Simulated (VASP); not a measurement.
The system is Fe2O3 (Hematite).

```
Fe O
1.0
     2.51900    1.45435    4.59067
    -2.51900    1.45435    4.59067
     0.00000   -2.90869    4.59067
Fe O
4 6
Direct
  0.35530 0.35530 0.35530
  0.14470 0.14470 0.14470
  0.64470 0.64470 0.64470
  0.85530 0.85530 0.85530
  0.55590 0.25000 0.94410
  0.25000 0.94410 0.55590
  0.94410 0.55590 0.25000
  0.44410 0.75000 0.05590
  0.75000 0.05590 0.44410
  0.05590 0.44410 0.75000
```

Base run:

* Program: VASP 6.6.1
* Functional: PBE
* Potentials or basis: VASP PAW PBE potentials, release 64 (Fe, O)
* Cutoff: 520 eV
* k mesh: 7 × 7 × 7
* Occupations: fermi-dirac, width 0.05 eV
* Spin: collinear spin, ferromagnetic start
* Starting moments: [3.0, 3.0, 3.0, 3.0, 0.0, 0.0, 0.0, 0.0, 0.0, 0.0] μB

Its results: net moment 13.54 μB per cell.

Q: The run is repeated on the same cell with these changes: occupations from fermi-dirac, width 0.05 eV to gaussian, width 0.011 eV; further incar settings from ALGO = Fast; EDIFF = 1e-06; NBANDS = 49 to ALGO = Normal; EDIFF = 1e-06. What comes out?

A: Net moment 13.70 μB per cell; site moments Fe +3.11; O +0.15 μB.

Caveats: only a ferromagnetic start was run, and an antiferromagnetic order may lie lower in energy.

Wall times with 10 atoms in the input: PBE single point, 11 min; PBE band structure, 22 min. They ran on one MPI rank of Intel Xeon Platinum 8488C (Sapphire Rapids). Launch command: `mpirun -np 1 vasp_std > vasp.out`. This isn't a like-for-like benchmark. The hosts were shared with other jobs.
